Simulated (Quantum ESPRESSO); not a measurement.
Set up this calculation in Quantum ESPRESSO 7.5, as the native input.

* Task: single point
* Functional: PBE
* Potentials or basis: SSSP 1.3 efficiency PBE
* Cutoff: 748 eV
* Density cutoff: 5987 eV
* k mesh: 10 × 10 × 12
* Occupations: fermi-dirac, width 0.05 eV
* Spin: no spin polarisation
* Mixing beta: 0.5
* Most SCF iterations: 120
* SCF threshold: 4e-10 Ry

The system is LiO.

```
O Li
1.0
     2.67161    0.00000    0.00000
     0.00000    2.67161    0.00000
     0.00000    0.00000    2.13188
O Li
1 1
Direct
  0.50000 0.50000 0.50000
  0.00000 0.00000 0.00000
```

The cell comes from a database or a generator and needn't be the stable form of this composition.

These files were run (other wordings do the same):

pw.in

```
&CONTROL
  calculation = 'scf'
  prefix = 'pwscf'
  outdir = './tmp'
  pseudo_dir = './pseudo'
  tprnfor = .true.
  tstress = .true.
  disk_io = 'low'
/
&SYSTEM
  ibrav = 0
  nat = 2
  ntyp = 2
  ecutwfc = 55
  ecutrho = 440
  nbnd = 10
  occupations = 'smearing'
  smearing = 'fd'
  degauss = 0.00367493
/
&ELECTRONS
  conv_thr = 4d-10
  electron_maxstep = 120
  mixing_beta = 0.5
/
ATOMIC_SPECIES
O     15.9990 O.pbe-n-kjpaw_psl.0.1.UPF
Li     6.9400 li_pbe_v1.4.uspp.F.UPF
CELL_PARAMETERS angstrom
   2.6716060000    0.0000000000    0.0000000000
   0.0000000000    2.6716060000    0.0000000000
   0.0000000000    0.0000000000    2.1318820000
ATOMIC_POSITIONS crystal
O      0.5000000000    0.5000000000    0.5000000000
Li     0.0000000000    0.0000000000    0.0000000000
K_POINTS automatic
10 10 12 0 0 0
```

pp_density.in

```
&INPUTPP
  prefix = 'pwscf'
  outdir = './tmp'
  filplot = 'density.dat'
  plot_num = 0
/
&PLOT
  nfile = 1
  filepp(1) = 'density.dat'
  iflag = 3
  output_format = 6
  fileout = 'density.cube'
/
```

pp_potential.in

```
&INPUTPP
  prefix = 'pwscf'
  outdir = './tmp'
  filplot = 'potential.dat'
  plot_num = 11
/
&PLOT
  nfile = 1
  filepp(1) = 'potential.dat'
  iflag = 3
  output_format = 6
  fileout = 'potential.cube'
/
```

Potentials or basis: SSSP 1.3 efficiency PBE.

The run is started by

```console
$ OMP_NUM_THREADS=1 pw.x -in pw.in > pw.out
$ OMP_NUM_THREADS=1 pp.x -in pp_density.in > pp_density.out
$ OMP_NUM_THREADS=1 pp.x -in pp_potential.in > pp_potential.out
```

Results of the run:

```
Pressure               : -1.7 GPa
Band gap on the k mesh : none (metal or under the smearing width)
```

Caveat: an odd number of electrons without spin polarisation forces a metal; a magnetic or distorted state may lie lower.

Run time: 8.4 s on 1 thread of AMD EPYC 9R14 (Zen 4), with other jobs on the host, peak memory 0.07 GiB.
